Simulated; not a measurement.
# ScGa3 (Pm-3m): further runs, part 2 of 2

The steps go on from the part before.

### Step 3. Relaxation of cell and atoms, r2SCAN, target pressure 2 GPa, at which the enthalpy is minimised

File input.yaml:

```yaml
crystal:
  lattice:
    - [4.095, 0.0, 0.0]
    - [0.0, 4.095, 0.0]
    - [0.0, 0.0, 4.095]
  atoms:
    - { symbol: Ga, position: [0.5, 0.5, 0.0] }
    - { symbol: Ga, position: [0.5, 0.0, 0.5] }
    - { symbol: Ga, position: [0.0, 0.5, 0.5] }
    - { symbol: Sc, position: [0.0, 0.0, 0.0] }
hamiltonian:
  xc: r2scan
  pseudopotentials: { kind: paw }
kpoints:
  mp_grid: { grid: [7, 7, 7] }
scf:
  occupations: { method: fermi_dirac, width: 0.05 }
output:
  forces: true
  stress: true
  eigenvalues: true
relax:
  f_tol: 0.01
  max_steps: 40
  cell: { stress_tol: 0.05, p_target: 2.0 }
```

Potentials or basis: built-in PAW.

Launch:

```
dft run input.yaml --threads 2 --pin off --max-ram 5632MiB --backend cpu --events-out ev --progress --plain --runs-dir out
```

Run time: 13 s. Hardware: 2 threads of Arm Neoverse V2, shared host; peak memory 0.49 GiB.

The run converged. Its results:

```yaml
Free_energy: -13513.4548 eV
Relaxed_volume: 16.47 Å³/atom
Relaxed_cell: a = 4.039 Å, b = 4.039 Å, c = 4.039 Å, α = 90.00°, β = 90.00°, γ = 90.00°
Space_group_after_relaxing_to_0.05_Å: Pm-3m (No. 221)
Energy_change_on_relaxing_the_enthalpy_is_what_falls: +1.0 meV/atom
Ionic_steps: 5
Pressure_after_relaxing: 2.0 GPa
Band_gap_on_the_k_mesh: none (metal or under the smearing width)
```

Step by step:
```
step  energy change (eV)  largest force (eV/Å)  volume (Å³)
   1              0.0000                0.0000        68.67
   2              0.0332                0.0000        64.27
   3              0.0011                0.0000        66.02
   4              0.0027                0.0000        65.87
   5              0.0041                0.0000        65.87
```

Final structure:
```yaml
crystal:
  lattice:
    - [4.03867, 0.00000, 0.00000]
    - [0.00000, 4.03867, 0.00000]
    - [0.00000, 0.00000, 4.03867]
  atoms:
    - { symbol: Ga, position: [0.50000, 0.50000, 0.00000] }
    - { symbol: Ga, position: [0.50000, 0.00000, 0.50000] }
    - { symbol: Ga, position: [0.00000, 0.50000, 0.50000] }
    - { symbol: Sc, position: [0.00000, 0.00000, 0.00000] }
```

Levels at points of the mesh, in eV from the Fermi level:
```
           k point  band 22  band 23  band 24  band 25  band 26  band 27  band 28  band 29
(0.00, 0.00, 0.00)    -3.26    -2.29    -2.29    -2.29     1.95     1.95     1.95     3.51
```

Caveat: the plane-wave basis is chosen anew once the cell has moved, so the energies of steps on either side of that aren't comparable; the PAW data sets come from PBE, with cores solved anew for the run's functional, which leaves a small shift of forces and pressure.

### Step 4. Relaxation of cell and atoms, r2SCAN, target pressure 5 GPa, at which the enthalpy is minimised

Edit input.yaml of step 3 so:

```diff
@@ -21,2 +21,6 @@
   eigenvalues: true
+  write_density: true
+  write_potential: true
+  elf: true
+  volumetric_format: npy
 relax:
@@ -24,2 +28,2 @@
   max_steps: 40
-  cell: { stress_tol: 0.05, p_target: 2.0 }
+  cell: { stress_tol: 0.05, p_target: 5.0 }
```

Launch:

```
dft run input.yaml --threads 2 --pin off --max-ram 5632MiB --backend cpu --events-out ev --progress --plain --runs-dir out
```

It took 19 s on 2 threads of Arm Neoverse V2, shared host; peak memory 0.49 GiB.

The run converged. Its results:

* Free energy: -13513.4114 eV
* Relaxed volume: 15.96 Å³/atom
* Relaxed cell: a = 3.997 Å, b = 3.997 Å, c = 3.997 Å, α = 90.00°, β = 90.00°, γ = 90.00°
* Space group after relaxing (to 0.05 Å): Pm-3m (No. 221)
* Energy change on relaxing (the enthalpy is what falls): +11.9 meV/atom
* Ionic steps: 7
* Pressure after relaxing: 5.0 GPa
* Band gap on the k mesh: none (metal or under the smearing width)

Step by step:
| step | energy change (eV) | largest force (eV/Å) | volume (Å³) |
| --- | --- | --- | --- |
| 1 | 0.0000 | 0.0000 | 68.67 |
| 2 | 0.2131 | 0.0000 | 60.49 |
| 3 | 0.0306 | 0.0000 | 64.37 |
| 4 | 0.0444 | 0.0000 | 63.88 |
| 5 | 0.0466 | 0.0000 | 63.88 |
| 6 | 0.0475 | 0.0000 | 63.85 |
| 7 | 0.0475 | 0.0000 | 63.85 |

Final structure:
```yaml
crystal:
  lattice:
    - [3.99690, 0.00000, 0.00000]
    - [0.00000, 3.99690, 0.00000]
    - [0.00000, 0.00000, 3.99690]
  atoms:
    - { symbol: Ga, position: [0.50000, 0.50000, 0.00000] }
    - { symbol: Ga, position: [0.50000, 0.00000, 0.50000] }
    - { symbol: Ga, position: [0.00000, 0.50000, 0.50000] }
    - { symbol: Sc, position: [0.00000, 0.00000, 0.00000] }
```

Levels at points of the mesh, in eV from the Fermi level:
```
           k point  band 22  band 23  band 24  band 25  band 26  band 27  band 28  band 29
(0.00, 0.00, 0.00)    -3.27    -2.36    -2.36    -2.36     2.00     2.00     2.00     3.57
```

Caveat: the plane-wave basis is chosen anew once the cell has moved, so the energies of steps on either side of that aren't comparable; the PAW data sets come from PBE, with cores solved anew for the run's functional, which leaves a small shift of forces and pressure.

### Step 5. Relaxation of cell and atoms, r2SCAN, target pressure 10 GPa, at which the enthalpy is minimised

Edit input.yaml of step 4 so:

```diff
@@ -28,2 +28,2 @@
   max_steps: 40
-  cell: { stress_tol: 0.05, p_target: 5.0 }
+  cell: { stress_tol: 0.05, p_target: 10.0 }
```

Potentials or basis: built-in PAW.

Launch:

```
dft run input.yaml --threads 2 --pin off --max-ram 5632MiB --backend cpu --events-out ev --progress --plain --runs-dir out
```

The log of the run:

```text
Warning: RAYON_NUM_THREADS=2 ignored (pool sized by the plan → 2); use --threads N
Engine: dft, aarch64-unknown-linux-gnu
Pseudopotentials: kind: paw
Pseudopotential: Ga, paw, valence charge 13, recommended cutoff 500 eV (meta_gga), Ga.paw
Pseudopotential: Sc, paw, valence charge 11, recommended cutoff 500 eV (meta_gga), Sc.paw
Functional definition: r2SCAN
  parameter k0 = 0.174
  parameter k1 = 0.065
  parameter a1 = 4.9479
  exchange = r2scan_x(k0 = k0, k1 = k1, a1 = a1)
  correlation = r2scan_c
Crystal: 4 atoms, lattice volume = 68.669 Å³
[... 128 lines left out ...]
  k-point 1: bands = ["-37.4253", "-15.1823", "-15.1705", "-15.1705", "-2.2668", "-2.2571", "-2.2386", "-2.2386", "-2.1029", "-2.0895", "-1.9010", "-1.8913", "-1.8913", "-1.8098", "-1.7932", "-1.6736", "-1.6660", "-1.6660", "-1.6317", "1.4662", "8.6689", "10.5331", "11.2718", "11.2718", "12.5788", "15.5103", "15.5103", "15.7505", "16.7670", "17.7873"]
  k-point 2: bands = ["-37.4242", "-15.2078", "-15.1698", "-15.1698", "-2.2385", "-2.2047", "-2.1637", "-2.1637", "-2.0786", "-2.0289", "-1.9183", "-1.8882", "-1.8882", "-1.8576", "-1.7935", "-1.7558", "-1.7558", "-1.7145", "-1.6316", "2.1128", "6.6498", "11.0446", "11.4280", "11.4280", "14.0101", "14.9203", "15.2432", "15.2432", "15.8082", "17.8690"]
  k-point 19: bands = ["-37.4190", "-15.2099", "-15.2087", "-15.2087", "-2.1747", "-2.1536", "-2.1536", "-2.1383", "-2.0466", "-2.0466", "-2.0270", "-1.8999", "-1.8776", "-1.8776", "-1.8384", "-1.8384", "-1.6858", "-1.6858", "-1.6626", "6.3677", "7.5126", "7.5126", "8.9717", "10.1894", "10.1894", "10.4022", "16.7971", "16.7971", "17.1989", "18.1443"]
--- Relaxed structure (5 steps of the walk, 5 accepted, 1 SCFs on fresh bases) ---
  F+E_penalty+E_count = -13513.28889086 eV   max|allowed force component| = 5.095e-30 eV/Å   (the final SCF, on the basis selected at the relaxed cell)
  cell:  # Å, volume = 61.1883 Å³
    - [3.9405426769224587, 8.646622979488527e-34, 2.5679065925163146e-33]
    - [8.646622979488527e-34, 3.9405426769224587, 1.925929944387236e-34]
    - [2.4395112628904986e-33, 2.5679065925163143e-34, 3.9405426769224587]
  atoms:
    - { symbol: Ga, position: [0.5, 0.5, 2.1947919594157804e-34] }
    - { symbol: Ga, position: [0.5, -8.152084420686637e-34, 0.5] }
    - { symbol: Ga, position: [1.818541909230147e-33, 0.5, 0.5] }
    - { symbol: Sc, position: [-2.069375276020669e-33, 8.152084420686709e-34, -4.07604221034355e-34] }
```

v_z.tsv:

```text
# z_ang	v_es[eV]	v_tot[eV]
# format = dft-planar-average/11
# xc	r2scan
# density_cutoff_ev	2000
# datasets	Ga=:simpson_from_first_knot:soft:shift=0	Sc=:simpson_from_first_knot:soft:shift=0
# lattice	3.940542677	0.000000000	0.000000000
# lattice	0.000000000	3.940542677	0.000000000
# lattice	0.000000000	0.000000000	3.940542677
# sites	4
# site	31	1.970271338	1.970271338	0.000000000
# site	31	1.970271338	-0.000000000	1.970271338
# site	31	0.000000000	1.970271338	1.970271338
# site	21	-0.000000000	0.000000000	-0.000000000
0.000000	1.251697e0	-1.185219e1
0.131351	1.641919e0	-1.140212e1
0.262703	2.739124e0	-1.014018e1
0.394054	4.351504e0	-8.194633e0
0.525406	6.209013e0	-5.789680e0
0.656757	8.038059e0	-3.419305e0
[... 22 lines left out ...]
3.677840	2.739124e0	-1.014018e1
3.809191	1.641919e0	-1.140212e1
```

Wall time 17 s (2 threads of Arm Neoverse V2, shared host); peak memory 0.5 GiB.

Results:

```
Free energy                                            : -13513.2889 eV
Relaxed volume                                         : 15.30 Å³/atom
Relaxed cell                                           : a = 3.941 Å, b = 3.941 Å, c = 3.941 Å, α = 90.00°, β = 90.00°, γ = 90.00°
Space group after relaxing (to 0.05 Å)                 : Pm-3m (No. 221)
Energy change on relaxing (the enthalpy is what falls) : +42.5 meV/atom
Ionic steps                                            : 6
Pressure after relaxing                                : 10.0 GPa
Band gap on the k mesh                                 : none (metal or under the smearing width)
```

Step by step:
```tsv
step	energy change (eV)	largest force (eV/Å)	volume (Å³)
1	0.0000	0.0000	68.67
2	0.3258	0.0000	59.11
3	0.1394	0.0000	61.66
4	0.1654	0.0000	61.21
5	0.1670	0.0000	61.19
6	0.1700	0.0000	61.19
```

Final structure:
```yaml
crystal:
  lattice:
    - [3.94054, 0.00000, 0.00000]
    - [0.00000, 3.94054, 0.00000]
    - [0.00000, 0.00000, 3.94054]
  atoms:
    - { symbol: Ga, position: [0.50000, 0.50000, 0.00000] }
    - { symbol: Ga, position: [0.50000, 0.00000, 0.50000] }
    - { symbol: Ga, position: [0.00000, 0.50000, 0.50000] }
    - { symbol: Sc, position: [0.00000, 0.00000, 0.00000] }
```

Caveat: the plane-wave basis is chosen anew once the cell has moved, so the energies of steps on either side of that aren't comparable; the PAW data sets come from PBE, with cores solved anew for the run's functional, which leaves a small shift of forces and pressure.

### Step 6. The runs side by side

```csv
cell,target pressure (GPa),gap on the mesh (eV),pressure (GPa)
relaxed,0,none,0.0
relaxed to 2 GPa,2,none,2.0
relaxed to 5 GPa,5,none,5.0
relaxed to 10 GPa,10,none,10.0
```

Alike in all rows: task relaxation of cell and atoms; level r2SCAN; potentials or basis built-in PAW; no spin polarisation; k mesh 7 × 7 × 7; cutoff (eV) 500; smearing fermi-dirac 0.05 eV.

Caveats: the plane-wave basis is chosen anew once the cell has moved, so the energies of steps on either side of that aren't comparable; the PAW data sets come from PBE, with cores solved anew for the run's functional, which leaves a small shift of forces and pressure.

Absolute energies hang on the potentials; compare differences alone.
